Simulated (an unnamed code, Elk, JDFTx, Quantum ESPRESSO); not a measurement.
**How the bulk modulus moves from PBE to PBEsol, LDA**

Computed bulk modulus (GPa) at each level. Moduli come from Birch-Murnaghan fits over scaled cells with fixed shape and fractions. Not every cell is the stable form of its formula. Spin polarisation and spin-orbit coupling are off unless named.

- PBE: Quantum ESPRESSO (SSSP 1.3 efficiency PBE) for GaP, BAs, GaN, W, SiC, AlN, BN; the unnamed code (all-electron LAPW, scalar-relativistic) for PtAl2, YN, C, Pt, HfN, RuAl; JDFTx (PseudoDojo-SR-PBE-0.5-standard) for BP; cutoffs 748 to 1034 eV for plane waves; k meshes of 512 to 2197 points
- PBEsol: Quantum ESPRESSO (PseudoDojo 0.4.1 SR PBEsol standard) for GaP, BAs, C, GaN, Pt, W, SiC, AlN, BN; the unnamed code (all-electron LAPW, scalar-relativistic) for PtAl2, YN, HfN, RuAl; JDFTx (PseudoDojo-SR-PBEsol-0.4.1-standard) for BP; cutoffs 1007 to 1143 eV for plane waves; k meshes of 512 to 2197 points
- LDA: Quantum ESPRESSO (PseudoDojo 0.4.1 SR LDA standard) for GaP, BAs, C, GaN, Pt, W, SiC, AlN, BN; the unnamed code (all-electron LAPW, scalar-relativistic) for PtAl2, YN, HfN, RuAl; Elk (all-electron APW+lo, large basis) for BP; cutoffs 952 to 1143 eV for plane waves; k meshes of 512 to 2197 points

```tsv
crystal	PBE	PBEsol	LDA
BP (F-43m)	161.2	168.8	175.8
GaP (F-43m)	76.8	84.7	90.1
PtAl2 (Fm-3m)	128.8	138.3	?
YN (Fm-3m)	159.1	170.9	?
BAs (F-43m)	132.0	140.2	146.8
C (Fd-3m)	433.5	449.2	465.3
GaN (F-43m)	171.7	187.8	202.8
Pt (Fm-3m)	248.5	287.0	307.0
HfN (Fm-3m)	262.9	283.8	301.5
W (Im-3m)	303.1	316.8	?
RuAl (Pm-3m)	203.5	219.5	232.0
SiC (F-43m)	212.9	220.6	228.2
AlN (F-43m)	194.4	200.8	210.1
BN (F-43m)	371.5	385.2	400.5
```

Q: Estimate the LDA values left open from the trend in the other rows.

A: The rows shown shift by +11.2 % in the median. The runs gave PtAl2 145.3; YN 182.2; W 327.4 GPa. Over all rows, from the values as printed: LDA lies above PBE in 14 of 14 crystals, with a median shift of +12.0 % (+7.2 % for SiC to +23.5 % for Pt). Spin-orbit coupling, where left out, moves volumes and moduli of the heaviest elements a little. Meshes of this size aren't converged for the metals. LDA stands for any of its common fits to the electron gas. Columns can differ in programs, potentials, basis sets and cutoffs within a row, which adds scatter of its own. Where several set-ups ran one level, the entry is one near their median; a run lay far from it for BAs.

Time and hardware: 1 to 2 threads of various AMD EPYC, Arm Neoverse and Intel Xeon processors. For example: PBE equation of state in the unnamed code (6 runs), 42 to 85 s each on 1 to 2 threads; LDA equation of state in the unnamed code (4 runs, 2 to 3 atoms), 52 to 96 s each on 1 to 2 threads. The times give a sense of scale. The hosts were shared, so the times are rough. The unnamed code was a development build. Quantum ESPRESSO was version 7.5.
